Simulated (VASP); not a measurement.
Wanted: the native input for a VASP 6.6.1 run.

```yaml
Task: relaxation of cell and atoms
Functional: revPBE
Dispersion: D4
Potentials_or_basis: VASP PAW PBE potentials, release 64 (Au, In_d)
Cutoff: 600 eV
k_mesh: 7 × 7 × 7
Occupations: fermi-dirac, width 0.05 eV
Spin: no spin polarisation
Further_INCAR_settings: ALGO = Fast; EDIFF = 1e-06; IBRION = 2; EDIFFG = -0.01; NSW = 40; ISIF = 3
```

The structure of In2Au lies in POSCAR:

```
In2Au
1.0
    0.0000000000      3.2510000000      3.2510000000
    3.2510000000      0.0000000000      3.2510000000
    3.2510000000      3.2510000000      0.0000000000
Au In
1 2
Direct
    0.0000000000      0.0000000000      0.0000000000
    0.7500000000      0.7500000000      0.7500000000
    0.2500000000      0.2500000000      0.2500000000
```

The input as run:

INCAR

```
SYSTEM = In2Au
  ALGO = Fast
  EDIFF = 1E-6
  EDIFFG = -0.01
  ENCUT = 600
  GGA = RE
  IBRION = 2
  ISIF = 3
  ISMEAR = -1
  IVDW = 13
  LASPH = .True.
  LCHARG = .False.
  LREAL = .False.
  LWAVE = .False.
  NELM = 100
  NSW = 40
  PREC = Accurate
  SIGMA = 0.05
```

KPOINTS

```
k-points
0
Gamma
  7 7 7
  0 0 0
```

Potentials or basis: VASP PAW PBE potentials, release 64 (Au, In_d).

The run is started by

```console
$ cat potpaw_PBE.64/Au/POTCAR potpaw_PBE.64/In_d/POTCAR > POTCAR
$ mpirun -np 1 vasp_std > vasp.out
```

Results of the run:

```
Relaxed volume                         : 24.00 Å³/atom
Relaxed cell                           : a = 4.670 Å, b = 4.670 Å, c = 4.670 Å, α = 60.00°, β = 60.00°, γ = 60.00°
Space group after relaxing (to 0.05 Å) : Fm-3m (No. 225)
Energy gained by relaxing              : 9.6 meV/atom
Ionic steps                            : 3
Pressure after relaxing                : 0.0 GPa
Band gap on the k mesh                 : none (metal or under the smearing width)
Dispersion energy per atom             : -0.623 eV
```

Caveat: the PAW data sets were made with another functional, which shifts forces and pressure a little; pairwise dispersion overbinds metals, which lowers pressure and volume.

It took 2.6 min on 1 thread of AMD EPYC 7R43 64-Core Processor (Zen 3), on a shared host, peak memory 0.23 GiB.
